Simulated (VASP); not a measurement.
## TiPd: equation of state with PBE

Crystal: TiPd.

```xyz
2
Lattice="2.8147 0.0000 0.0000 0.0000 2.8147 0.0000 0.0000 0.0000 3.8658" Properties=species:S:1:pos:R:3 pbc="T T T"
Pd    1.4074    1.4074    1.9329
Ti    0.0000    0.0000    0.0000
```

The cell comes from a database or a generator and needn't be the stable form of this composition.

```yaml
Program: VASP 6.6.1
Task: equation of state
Functional: PBE
Potentials_or_basis: VASP PAW PBE potentials, release 64 (Pd, Ti_sv)
Cutoff: 520 eV
k_mesh: 9 × 9 × 7
Occupations: fermi-dirac, width 0.05 eV
Spin: no spin polarisation
Further_INCAR_settings: ALGO = Normal; EDIFF = 1e-07; NBANDS = 18
```

```yaml
Equilibrium_volume: 15.60 Å³/atom
Bulk_modulus_at_fixed_shape_and_positions: 155 GPa
Pressure_derivative_of_the_bulk_modulus: 4.6
```

Energy against volume, from the lowest point:
| volume (Å³/atom) | energy (meV/atom) |
| --- | --- |
| 14.395 | 52.11 |
| 14.701 | 27.81 |
| 15.007 | 11.57 |
| 15.313 | 2.55 |
| 15.620 | 0.00 |
| 15.926 | 3.23 |
| 16.232 | 11.66 |

All runs of the series together: 2.1 min on 1 thread of Intel(R) Xeon(R) Platinum 8488C (Sapphire Rapids), on a shared host.

Caveat: the cell was scaled at fixed shape and fractional positions, which overstates the stiffness of a crystal with free parameters, most of all of layers and chains.
